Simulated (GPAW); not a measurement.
The system is LaP.

```
La P
1.0
     0.00000    3.01250    3.01250
     3.01250    0.00000    3.01250
     3.01250    3.01250    0.00000
La P
1 1
Direct
  0.00000 0.00000 0.00000
  0.50000 0.50000 0.50000
```

```yaml
Program: GPAW 26.7.0
Task: single point
Functional: PBE
Potentials_or_basis: GPAW PAW data sets (gpaw-data 1.2.1)
Cutoff: 800 eV
Basis: pw
k_mesh: 8 × 8 × 8
Occupations: fermi-dirac, width 0.05 eV
Spin: no spin polarisation
```

On this cell: pressure 1.1 GPa; largest force zero by symmetry; band gap on the k mesh none (metal or under the smearing width).

The same run follows on a disturbed copy (atoms moved at random, drawn with an rms of 0.05 Å):

```
La P
1.0
     0.00000    3.01250    3.01250
     3.01250    0.00000    3.01250
     3.01250    3.01250    0.00000
La P
1 1
Direct
  0.01133 0.99369 0.99740
  0.48701 0.49990 0.50433
```

Question: What changes?

Answer: The energy (extrapolated to zero smearing) moves by +4.0 meV/atom; pressure 1.2 GPa; largest force 0.207 eV/Å; band gap on the k mesh 0.04 eV, indirect (least direct gap 0.23 eV).

Forces in eV/Å, atoms in the order of the input:
```
La   0.095 -0.127 -0.133
P   -0.095  0.127  0.133
```

Stress tensor (GPa, compression positive):
```
 1.14  0.06  0.06
 0.06  1.25 -0.07
 0.06 -0.07  1.27
```

Caveats: one-centre terms of the f shell are cut off; spin-orbit coupling is left out, which moves the levels of the heavy elements (some runs).

A k mesh can miss the band edges.

Of two timed runs behind this (PBE single point; inputs of 2 atoms), the shorter took 27 s of wall time and the longer 3.4 min, on one thread of Arm Neoverse V2. The hosts were shared with other jobs, which can slow a run.
